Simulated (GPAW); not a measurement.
# Ag (Fm-3m) in GPAW: a series of runs, part 2 of 2

GPAW 26.7.0. The steps go on from the part before.

## 4. Equation of state, r2SCAN+D4

run.py reads:

```python
from ase.calculators.mixing import SumCalculator
from ase.eos import EquationOfState
from ase.io import Trajectory
from ase.spacegroup import crystal
from ase.units import GPa
from dftd4.ase import DFTD4
from gpaw import GPAW, PW

# Ag 4a
atoms = crystal(['Ag'],
                basis=[[0.0, 0.0, 0.0]],
                spacegroup=225, setting=1,  # Fm-3m
                cellpar=[4.0855, 4.0855, 4.0855, 90.0, 90.0, 90.0],
                primitive_cell=True)

traj = Trajectory('eos.traj', 'w')
volumes, energies = [], []
for x in [0.94, 0.96, 0.98, 1.0, 1.02, 1.04, 1.06]:
    a = atoms.copy()
    a.set_cell(atoms.cell * x**(1 / 3), scale_atoms=True)
    calc = GPAW(mode=PW(600),
                xc='MGGA_X_R2SCAN+MGGA_C_R2SCAN',
                kpts={'size': (11, 11, 11), 'gamma': True},
                occupations={'name': 'fermi-dirac', 'width': 0.05},
                nbands=18,
                convergence={'density': 1e-05, 'energy': 1e-05},
                maxiter=150,
                txt=f'eos-{x:.2f}.txt')
    a.calc = SumCalculator([calc, DFTD4(method='r2scan')])
    energies.append(a.get_potential_energy())
    volumes.append(a.get_volume())
    p = -a.get_stress()[:3].mean() / GPa
    calc.write(f'eos-{x:.2f}.gpw')
    traj.write(a)
    print(f'{x:.2f} {volumes[-1]:10.4f} A^3 {energies[-1]:14.6f} eV {p:9.3f} GPa', flush=True)

v0, e0, B = EquationOfState(volumes, energies, eos='birchmurnaghan').fit()
print(f'V0 = {v0:.4f} A^3, E0 = {e0:.6f} eV, B0 = {B / GPa:.2f} GPa')
```

Potentials or basis: GPAW PAW data sets (gpaw-data 1.2.1), pw.

Command:

```bash
$ OMP_NUM_THREADS=1 python run.py
```

The log of the run:

```text
__  _  _
 | _ |_)|_||  |
 |__||  | ||/\| - 26.7.0

Input parameters:
  mode=PW(ecut=600.0),
  convergence={'density': 1e-05, 'energy': 1e-05},
  kpts=MonkhorstPack(size=(11, 11, 11), gamma=True),
  maxiter=150,
  nbands=18,
  occupations=Occupations(name='fermi-dirac', width=0.05),
  xc=XC(name='MGGA_X_R2SCAN+MGGA_C_R2SCAN')

Diagonalizing LCAO Hamiltonian
Converting LCAO to pw mode

       Ag

Atoms  # Å, Bohr magnetons
|   | symbol |        x |        y |        z |    initial magnetic moments |
|---|--------|----------|----------|----------|-----------------------------|
| 0 |     Ag | 0.000000 | 0.000000 | 0.000000 | ( 0.0000,  0.0000,  0.0000) |

Unit cell  # Å
| periodic |        x |        y |        z |  lengths |    angles |
|----------|----------|----------|----------|----------|-----------|
|      yes | 0.000000 | 2.001050 | 2.001050 | 2.829911 | 60.000000 |
|      yes | 2.001050 | 0.000000 | 2.001050 | 2.829911 | 60.000000 |
|      yes | 2.001050 | 2.001050 | 0.000000 | 2.829911 | 60.000000 |

Number of symmetries: 48
Symmetry operations  # r_c * U_cc + t_c -> r_c
|    | kind |            matrix            |
|----|------|------------------------------|
|  0 |  σ   |  1, 0, 0,  1, 0,-1,  1,-1, 0 |
|  1 |  C2  |  1, 0, 0,  1,-1, 0,  1, 0,-1 |
|  2 |  E   |  1, 0, 0,  0, 1, 0,  0, 0, 1 |
|  3 |  σ   |  1, 0, 0,  0, 0, 1,  0, 1, 0 |
|  4 |  C4  |  1, 0,-1,  1, 0, 0,  1,-1, 0 |
|  5 |  S6  |  1, 0,-1,  1,-1, 0,  1, 0, 0 |
|  6 |  σ   |  1, 0,-1,  0, 1,-1,  0, 0,-1 |
|  7 |  C3  |  1, 0,-1,  0, 0,-1,  0, 1,-1 |
|  8 |  S6  |  1,-1, 0,  1, 0, 0,  1, 0,-1 |
|  9 |  C4  |  1,-1, 0,  1, 0,-1,  1, 0, 0 |
| 10 |  C3  |  1,-1, 0,  0,-1, 1,  0,-1, 0 |
| 11 |  σ   |  1,-1, 0,  0,-1, 0,  0,-1, 1 |
| 12 |  σ   |  0, 1, 0,  1, 0, 0,  0, 0, 1 |
| 13 |  C4  |  0, 1, 0,  0, 1,-1, -1, 1, 0 |
| 14 |  C3  |  0, 1, 0,  0, 0, 1,  1, 0, 0 |
| 15 |  S6  |  0, 1, 0, -1, 1, 0,  0, 1,-1 |
| 16 |  C2  |  0, 1,-1,  1, 0,-1,  0, 0,-1 |
| 17 |  σ   |  0, 1,-1,  0, 1, 0, -1, 1, 0 |
| 18 |  S4  |  0, 1,-1,  0, 0,-1,  1, 0,-1 |
| 19 |  C4  |  0, 1,-1, -1, 1, 0,  0, 1, 0 |
| 20 |  C3  |  0, 0, 1,  1, 0, 0,  0, 1, 0 |
| 21 |  σ   |  0, 0, 1,  0, 1, 0,  1, 0, 0 |
| 22 |  S6  |  0, 0, 1,  0,-1, 1, -1, 0, 1 |
| 23 |  C4  |  0, 0, 1, -1, 0, 1,  0,-1, 1 |
| 24 |  S4  |  0, 0,-1,  1, 0,-1,  0, 1,-1 |
| 25 |  C3  |  0, 0,-1,  0, 1,-1,  1, 0,-1 |
| 26 |  C2  |  0, 0,-1,  0,-1, 0, -1, 0, 0 |
| 27 |  S6  |  0, 0,-1, -1, 0, 0,  0,-1, 0 |
| 28 |  S4  |  0,-1, 1,  1,-1, 0,  0,-1, 0 |
| 29 |  C4  |  0,-1, 1,  0, 0, 1, -1, 0, 1 |
| 30 |  C2  |  0,-1, 1,  0,-1, 0,  1,-1, 0 |
| 31 |  σ   |  0,-1, 1, -1, 0, 1,  0, 0, 1 |
| 32 |  C3  |  0,-1, 0,  1,-1, 0,  0,-1, 1 |
| 33 |  S6  |  0,-1, 0,  0, 0,-1, -1, 0, 0 |
| 34 |  S4  |  0,-1, 0,  0,-1, 1,  1,-1, 0 |
| 35 |  C2  |  0,-1, 0, -1, 0, 0,  0, 0,-1 |
| 36 |  C2  | -1, 1, 0,  0, 1, 0,  0, 1,-1 |
| 37 |  S6  | -1, 1, 0,  0, 1,-1,  0, 1, 0 |
| 38 |  S4  | -1, 1, 0, -1, 0, 1, -1, 0, 0 |
| 39 |  C3  | -1, 1, 0, -1, 0, 0, -1, 0, 1 |
| 40 |  S6  | -1, 0, 1,  0, 0, 1,  0,-1, 1 |
| 41 |  C2  | -1, 0, 1,  0,-1, 1,  0, 0, 1 |
| 42 |  C3  | -1, 0, 1, -1, 1, 0, -1, 0, 0 |
| 43 |  S4  | -1, 0, 1, -1, 0, 0, -1, 1, 0 |
| 44 |  C2  | -1, 0, 0,  0, 0,-1,  0,-1, 0 |
| 45 |  i   | -1, 0, 0,  0,-1, 0,  0, 0,-1 |
| 46 |  σ   | -1, 0, 0, -1, 1, 0, -1, 0, 1 |
| 47 |  C2  | -1, 0, 0, -1, 0, 1, -1, 1, 0 |

BZ-sampling:
  Number of BZ points: 1331
  Number of IBZ points: 56

  Monkhorst-Pack size: [11, 11, 11]
  Monkhorst-Pack shift: [0, 0, 0]

K-points  # in reciprocal-cell coordinates
|     |                                coordinates |     weight |
|-----|--------------------------------------------|------------|
|   0 | (  0.00000000,   0.00000000,   0.00000000) | 0.00075131 |
|   1 | (  0.09090909,   0.09090909,   0.00000000) | 0.00450789 |
|   2 | (  0.09090909,   0.09090909,   0.09090909) | 0.00601052 |
|   3 | (  0.18181818,   0.09090909,   0.09090909) | 0.00901578 |
|   4 | (  0.18181818,   0.18181818,   0.00000000) | 0.00450789 |
|   5 | (  0.18181818,   0.18181818,   0.09090909) | 0.01803156 |
|   6 | (  0.18181818,   0.18181818,   0.18181818) | 0.00601052 |
|   7 | (  0.27272727,   0.18181818,   0.09090909) | 0.01803156 |
|   8 | (  0.27272727,   0.18181818,   0.18181818) | 0.01803156 |
|   9 | (  0.27272727,   0.27272727,   0.00000000) | 0.00450789 |
| ... |                                            |            |
|  55 | (  0.45454545,   0.45454545,   0.45454545) | 0.00601052 |

Plane wave coefficients: 543
Cutoff: 600.0 eV

Spin-components: 1 (collinear spins)
Bands:           18
Projectors:      6
Spin-degeneracy: 2
Datatype:        complex128

Parallelization:
  kpt:    1
  domain: 1
  band:   1

Density:
  Valence electrons: 17.0
  Components: 1
  Grid points: [16 16 16]
  Charge: 0.0  # |e|

Potential:
  Grid points: [16 16 16]

species:
  Ag:
    name:    Silver
    Z:       47.0
    valence: 17
    core:    30
    charge:  0.0  # [|e|]
    compensation charges:
      type: gauss
      rc: 0.40  # [Å]
      lmax: 2
    cutoffs:
      filter: 2.35  # [Å]
      core: 2.19  # [Å]
    projectors
    | kind |    occ | energy [eV] | rcut [Å] |
    |------|--------|-------------|----------|
    |   5s |  1.000 |      -4.401 |    1.286 |
    |   4p |  6.000 |     -58.577 |    1.328 |
    |   5p |  0.000 |      -0.738 |    1.328 |
    |   4d | 10.000 |      -7.446 |    1.180 |
    |    s |        |      22.811 |    1.286 |
    |    d |        |      19.766 |    1.180 |

    Using partial waves for Ag as LCAO basis

Reference energy: -144597.826354  # eV

eigensolver:
  PPCG
  Converge bands: occupied
  niter=2

density mixing:
  MSR1-Mixer
  Pratt-step length: 0.05
  Maximum mixing coefficient: 0.75
  Old densities: 10
  SVD Regularization: 0.005
  Good broyden scale: 1.0
  Trust region scale: 1.0
  Backstep threshold: 4.0
  History deletion threshold: 6.0
  Fourier metric: weight=20.0, sigma=0.015

occupation numbers:
  Fermi-Dirac:
    width: 0.0500  # eV

poisson solver:
  ecut: 4800.0  # eV

xc functional:
  name: MGGA_X_R2SCAN+MGGA_C_R2SCAN with 2 nearest neighbor stencil

convergence criteria:
- Maximum integral of absolute [dens]ity change: 1e-05 electrons / valence electron
- Maximum [total energy] change in last 3 cyles: 1e-05 eV / valence electron
- Maximum integral of absolute [eigenst]ate change: 4e-08 eV^2 / valence electron
maximum number of iterations: 150

SCF iterations
|iter     | |      energy | eigst |  dens |
|---------|-|-------------|-------|-------|
|iter:   1| |  -20.703049 | -0.38 |       |
|iter:   2| |  -16.461333 | -1.76 | -1.29 |
|iter:   3| |  -16.429009 | -3.99 | -1.49 |
|iter:   4| |  -16.397806 | -3.96 | -1.61 |
|iter:   5| |  -16.398325 | -3.78 | -1.88 |
|iter:   6| |  -16.403400 | -3.84 | -2.36 |
|iter:   7| |  -16.402130 | -4.45 | -2.48 |
|iter:   8| |  -16.401948 | -5.99 | -2.84 |
|iter:   9| |  -16.401958 | -6.92 | -3.63 |
|iter:  10| |  -16.401959c| -7.60c| -4.04 |
|iter:  11| |  -16.401959c| -7.53c| -4.82 |
|iter:  12| |  -16.401959c| -8.60c| -5.84c|

Converged in 12 steps
Energy contributions relative to reference atoms: (reference = -144597.826354)

Energy contributions:
  Kinetic:           7.251985
  Coulomb:          -7.130270
  Zero:              0.148261
  External:          0.000000
  Xc:              -16.670981
  Entropy:          -0.001909
  Spinorbit:         0.000000
  ----------------------------
  Free energy:     -16.402914
  Extrapolated:    -16.401959

dipole moment: (-12.468410, -12.468410, -12.468410)  # |e|*Ang

Fermi level: 9.387
Eigenvalues  # (at kpt = [0.000, 0.000, 0.000])
| band index |      eig [eV] | occ [0-2] |
|------------|---------------|-----------|
|          0 |       -48.217 |     2.000 |
|          1 |       -48.217 |     2.000 |
|          2 |       -48.217 |     2.000 |
|          3 |         0.680 |     2.000 |
|          4 |         3.749 |     2.000 |
|          5 |         3.749 |     2.000 |
[... 10 lines left out ...]
|         16 |        36.412 |     0.000 |
|         17 |        42.359 |     0.000 |

No gap
No difference between direct/indirect transitions

Stress tensor  # eV/Ang^3
|         x |         y |         z |
|-----------|-----------|-----------|
| -0.062408 |  0.000000 |  0.000000 |
|  0.000000 | -0.062408 |  0.000000 |
|  0.000000 |  0.000000 | -0.062408 |

# Writing to eos-0.94.gpw (mode='')
```

Hardware: 1 thread of Intel Xeon Platinum 8488C (Sapphire Rapids), shared host.

Results:

```
Equilibrium volume : 17.06 Å³/atom (rough: see the caveat)
Bulk modulus       : 110 GPa (rough)
```

Energy against volume, from the lowest point:
| volume (Å³/atom) | energy (meV/atom) |
| --- | --- |
| 16.025 | 25.26 |
| 16.366 | 10.63 |
| 16.707 | 2.62 |
| 17.048 | 0.00 |
| 17.389 | 2.01 |
| 17.730 | 8.08 |
| 18.071 | 17.62 |

Caveat: the PAW data sets were made with another functional, which shifts forces and pressure a little.

## 5. Band structure, OLYP, spin-orbit coupling, no magnetisation

run.py reads:

```python
import numpy as np
from ase.dft.bandgap import bandgap
from ase.io import read, write
from ase.units import GPa
from gpaw import GPAW, PW, setup_paths
from gpaw.spinorbit import soc_eigenstates

setup_paths.insert(0, '.')

atoms = read('Ag.xyz')

calc = GPAW(mode=PW(600),
            xc='GGA_X_OPTX+GGA_C_LYP',
            kpts={'size': (11, 11, 11), 'gamma': True},
            occupations={'name': 'fermi-dirac', 'width': 0.05},
            nbands=18,
            convergence={'density': 1e-05, 'energy': 1e-05},
            eigensolver='davidson',
            maxiter=150,
            txt='gpaw.txt')
atoms.calc = calc
energy = atoms.get_potential_energy()
forces = atoms.get_forces()
stress = atoms.get_stress()
calc.write('gs.gpw')
write('result.traj', atoms)
print(f'Energy: {energy:.6f} eV')
print('Forces (eV/A):')
print(forces.round(4))
print('Stress (GPa):', (stress / GPa).round(3))
print('Fermi level:', round(calc.get_fermi_level(), 4), 'eV')
print(f'Gap: {bandgap(calc)[0]:.4f} eV, direct: {bandgap(calc, direct=True)[0]:.4f} eV')

path = atoms.cell.bandpath('GXWKGLUWLK,UX', npoints=60, eps=1e-4)
bs_calc = calc.fixed_density(kpts=path, symmetry='off', nbands=26,
                             convergence={'bands': 'CBM+6.0', 'eigenstates': 1e-6}, txt='bands.txt')
bs = bs_calc.band_structure()
bs.write('bs.json')
print(f'Gap on the path: {bandgap(bs_calc)[0]:.4f} eV')

soc = soc_eigenstates(bs_calc, theta=0, phi=0)
np.savetxt('soc_bands.dat', soc.eigenvalues(), fmt='%.4f')
mesh = soc_eigenstates('gs.gpw', theta=0, phi=0)
np.savetxt('soc_mesh.dat', mesh.eigenvalues(), fmt='%.4f')
print('Fermi level with spin-orbit coupling:', round(mesh.fermi_level, 4), 'eV')
```

Ag.xyz reads:

```xyz
1
Lattice="0.0000000000 2.0427500000 2.0427500000 2.0427500000 0.0000000000 2.0427500000 2.0427500000 2.0427500000 0.0000000000" Properties=species:S:1:pos:R:3 pbc="T T T"
Ag     0.0000000000      0.0000000000      0.0000000000
```

Potentials or basis: PAW data sets generated in the run's folder for this functional, pw.

Command:

```bash
$ gpaw-setup -f GGA_X_OPTX+GGA_C_LYP Ag
$ OMP_NUM_THREADS=1 python run.py
```

The run converged. Its results:

```yaml
Free_energy: -1.8352 eV
Pressure: 6.4 GPa
Band_gap_along_the_path: none (metal or under the smearing width)
```

Levels at the corners of the path, in eV from the Fermi level:
```tsv
point	band 13	band 14	band 15	band 16	band 17	band 18	band 19	band 20
Γ	-4.99	-4.99	-4.13	-4.13	-4.13	-4.13	16.00	16.00
X	-3.33	-3.33	-2.99	-2.99	1.39	1.39	6.50	6.50
W	-4.14	-4.14	-3.18	-3.18	5.56	5.56	5.89	5.89
K	-3.98	-3.98	-3.43	-3.43	4.04	4.04	5.06	5.06
Γ	-4.99	-4.99	-4.13	-4.13	-4.13	-4.13	16.00	16.00
L	-3.51	-3.51	-3.28	-3.28	-0.63	-0.63	3.36	3.36
U	-3.98	-3.98	-3.43	-3.43	4.04	4.04	5.06	5.06
W	-4.14	-4.14	-3.18	-3.18	5.56	5.56	5.89	5.89
L	-3.51	-3.51	-3.28	-3.28	-0.63	-0.63	3.36	3.36
K	-3.98	-3.98	-3.43	-3.43	4.04	4.04	5.06	5.06
U	-3.98	-3.98	-3.43	-3.43	4.04	4.04	5.06	5.06
X	-3.33	-3.33	-2.99	-2.99	1.39	1.39	6.50	6.50
```

Caveat: spin-orbit coupling was added after a scalar SCF, so levels and gaps hold it while energy, forces, pressure and moments don't; this program's spin-orbit splittings come out too wide for heavy elements.

## 6. Equation of state, PBE+D3(BJ)

run.py reads:

```python
from ase.calculators.mixing import SumCalculator
from ase.eos import EquationOfState
from ase.io import Trajectory
from ase.spacegroup import crystal
from ase.units import GPa
from dftd3.ase import DFTD3
from gpaw import GPAW, PW

# Ag 4a
atoms = crystal(['Ag'],
                basis=[[0.0, 0.0, 0.0]],
                spacegroup=225, setting=1,  # Fm-3m
                cellpar=[4.0855, 4.0855, 4.0855, 90.0, 90.0, 90.0],
                primitive_cell=True)

traj = Trajectory('eos.traj', 'w')
volumes, energies = [], []
for x in [0.94, 0.96, 0.98, 1.0, 1.02, 1.04, 1.06]:
    a = atoms.copy()
    a.set_cell(atoms.cell * x**(1 / 3), scale_atoms=True)
    calc = GPAW(mode=PW(600),
                xc='PBE',
                kpts={'size': (11, 11, 11), 'gamma': True},
                occupations={'name': 'fermi-dirac', 'width': 0.05},
                nbands=18,
                convergence={'density': 1e-05, 'energy': 1e-05},
                maxiter=150,
                txt=f'eos-{x:.2f}.txt')
    a.calc = SumCalculator([calc, DFTD3(method='pbe', damping='d3bj')])
    energies.append(a.get_potential_energy())
    volumes.append(a.get_volume())
    p = -a.get_stress()[:3].mean() / GPa
    calc.write(f'eos-{x:.2f}.gpw')
    traj.write(a)
    print(f'{x:.2f} {volumes[-1]:10.4f} A^3 {energies[-1]:14.6f} eV {p:9.3f} GPa', flush=True)

v0, e0, B = EquationOfState(volumes, energies, eos='birchmurnaghan').fit()
print(f'V0 = {v0:.4f} A^3, E0 = {e0:.6f} eV, B0 = {B / GPa:.2f} GPa')
```

Potentials or basis: GPAW PAW data sets (gpaw-data 1.2.1), pw.

Command:

```bash
$ OMP_NUM_THREADS=1 python run.py
```

Hardware: 1 thread of Intel Xeon Platinum 8488C (Sapphire Rapids), shared host.

Results (log left out):

```yaml
Equilibrium_volume: 16.83 Å³/atom
Bulk_modulus: 112 GPa
Pressure_derivative_of_the_bulk_modulus: 6.1
```

Energy against volume, from the lowest point:
| volume (Å³/atom) | energy (meV/atom) |
| --- | --- |
| 16.025 | 14.83 |
| 16.366 | 4.48 |
| 16.707 | 0.00 |
| 17.048 | 0.62 |
| 17.389 | 5.65 |
| 17.730 | 14.51 |
| 18.071 | 26.66 |

## 7. Summary

```csv
task,level,potentials or basis,spin,older calculator (legacy_gpaw),eigensolver,band path,band points,spin axis theta (degrees),V0 of scaled cells (Å³/atom),B0 (GPa)
equation of state,optB88-vdW,"GPAW PAW data sets (gpaw-data 1.2.1), pw",off,yes,-,-,-,-,-,-
equation of state,WC,"PAW data sets generated in the run's folder for this functional, pw",off,-,-,-,-,-,16.71,119
equation of state,r2SCAN+D4,"GPAW PAW data sets (gpaw-data 1.2.1), pw",off,-,-,-,-,-,-,-
band structure,OLYP,"PAW data sets generated in the run's folder for this functional, pw","SOC, no magnetisation",-,davidson,"GXWKGLUWLK,UX",60,0,-,-
equation of state,PBE+D3(BJ),"GPAW PAW data sets (gpaw-data 1.2.1), pw",off,-,-,-,-,-,16.83,112
```

Alike in all rows: cell as given; k mesh 11 × 11 × 11; cutoff (eV) 600; smearing fermi-dirac 0.05 eV.

Caveats: the PAW data sets were made with another functional, which shifts forces and pressure a little (some runs); the fit is doubtful: noisy points or a state that changes with volume (some runs); the minimum lies near or beyond the end of the volumes run (some runs); spin-orbit coupling was added after a scalar SCF, so levels and gaps hold it while energy, forces, pressure and moments don't (some runs); this program's spin-orbit splittings come out too wide for heavy elements (some runs).

Total energies depend on the potentials used, so only differences within one code and one set of settings carry meaning.
